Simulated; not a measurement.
A plane-wave DFT run (scalar-relativistic PAW potentials unless the input names others): input and command.

```yaml
crystal:
  lattice:
    - [2.1984991988, 1.2693041043, 7.43]
    - [-2.1984991988, 1.2693041043, 7.43]
    - [0.0, -2.5386082085, 7.43]
  atoms:
    - { symbol: Ca, position: [0.2313, 0.2313, 0.2313] }
    - { symbol: Ca, position: [0.7687, 0.7687, 0.7687] }
    - { symbol: As, position: [0.5, 0.5, 0.5] }
    - { symbol: I, position: [0.0, 0.0, 0.0] }
basis:
  ecutwfc: 420
kpoints:
  mp_grid: { grid: [6, 6, 6], kspacing: 0.3 }
hamiltonian:
  xc: pbe
scf:
  occupations: { method: gaussian, width: 0.02 }
  max_iter: 100
output:
  forces: true
  eigenvalues: true
  stress: true
relax:
  adjacent_minimum: "off"
  f_tol: 0.005
  max_steps: 80
  cell: { stress_tol: 0.05 }
```

```bash
dft run input.yaml --threads 1 --pin off --max-ram 2560MiB --backend cpu --events-out ev --progress --plain --runs-dir out
```

Q: Will this input run?

A: The program refuses it, because of a mesh typed together with a spacing (kpoints.mp_grid.kspacing: not typed → 0.3). Without that key it is accepted.

Abridged log:
```
Error: invalid value for `kpoints.mp_grid.kspacing`: mutually exclusive with `grid` — set one or the other
```